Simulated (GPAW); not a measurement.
Set up this calculation in GPAW 26.7.0, as an ASE script.

* Task: single point
* Functional: PBE
* Potentials or basis: GPAW PAW data sets (gpaw-data 1.2.1)
* Cutoff: 650 eV
* Basis: pw
* k mesh: 3 × 3 × 3
* Occupations: fermi-dirac, width 0.05 eV
* Spin: no spin polarisation
* Maxiter: 80

The structure of MgO2 lies in MgO2.cif:

```cif
data_MgO2
_cell_length_a 4.82861247
_cell_length_b 4.82861247
_cell_length_c 4.82861247
_cell_angle_alpha 90.00000000
_cell_angle_beta 90.00000000
_cell_angle_gamma 90.00000000
_space_group_name_H-M_alt 'Pa-3'
_space_group_name_Hall '-P 2ac 2ab 3'
_space_group_IT_number 205
loop_
_space_group_symop_operation_xyz
'x,y,z'
'-x,-y,-z'
'-x+1/2,-y,z+1/2'
'x+1/2,y,-z+1/2'
'x+1/2,-y+1/2,-z'
'-x+1/2,y+1/2,z'
'-x,y+1/2,-z+1/2'
'x,-y+1/2,z+1/2'
'z,x,y'
'-z,-x,-y'
'z+1/2,-x+1/2,-y'
'-z+1/2,x+1/2,y'
'-z,x+1/2,-y+1/2'
'z,-x+1/2,y+1/2'
'-z+1/2,-x,y+1/2'
'z+1/2,x,-y+1/2'
'y,z,x'
'-y,-z,-x'
'-y,z+1/2,-x+1/2'
'y,-z+1/2,x+1/2'
'-y+1/2,-z,x+1/2'
'y+1/2,z,-x+1/2'
'y+1/2,-z+1/2,-x'
'-y+1/2,z+1/2,x'
loop_
_atom_site_label
_atom_site_type_symbol
_atom_site_symmetry_multiplicity
_atom_site_Wyckoff_symbol
_atom_site_fract_x
_atom_site_fract_y
_atom_site_fract_z
_atom_site_occupancy
Mg1 Mg 4 a 0.0000000000 0.0000000000 0.0000000000 1
O1 O 8 c 0.5894244400 0.9105755600 0.0894244400 1
```

The cell is a database's computed one.

The input as run:

run.py

```python
from ase.dft.bandgap import bandgap
from ase.io import read, write
from ase.units import GPa
from gpaw import GPAW, PW

atoms = read('MgO2.cif')

calc = GPAW(mode=PW(650),
            xc='PBE',
            kpts={'size': (3, 3, 3), 'gamma': True},
            occupations={'name': 'fermi-dirac', 'width': 0.05},
            nbands=71,
            convergence={'density': 1e-05, 'energy': 1e-05},
            maxiter=80,
            txt='gpaw.txt')
atoms.calc = calc
energy = atoms.get_potential_energy()
forces = atoms.get_forces()
stress = atoms.get_stress()
calc.write('gs.gpw')
write('result.traj', atoms)
print(f'Energy: {energy:.6f} eV')
print('Forces (eV/A):')
print(forces.round(4))
print('Stress (GPa):', (stress / GPa).round(3))
print('Fermi level:', round(calc.get_fermi_level(), 4), 'eV')
print(f'Gap: {bandgap(calc)[0]:.4f} eV, direct: {bandgap(calc, direct=True)[0]:.4f} eV')
```

Potentials or basis: GPAW PAW data sets (gpaw-data 1.2.1), pw.

Command:

```console
$ OMP_NUM_THREADS=1 python run.py
```

It gave:

The pressure is 2.6 GPa, the largest force is 0.073 eV/Å and the band gap on the k mesh is 4.04 eV, indirect (least direct gap 4.12 eV).

Caveat: the k mesh is coarse (spacing up to 0.43 Å⁻¹), so the values aren't converged; the cutoff is short for stress and forces, so pressures can be off by a GPa or more; an odd mesh through Γ misses points on the zone boundary, where band edges often lie.

It took 41 s on 1 thread of Arm Neoverse V2 (shared host), peak memory 0.24 GiB.
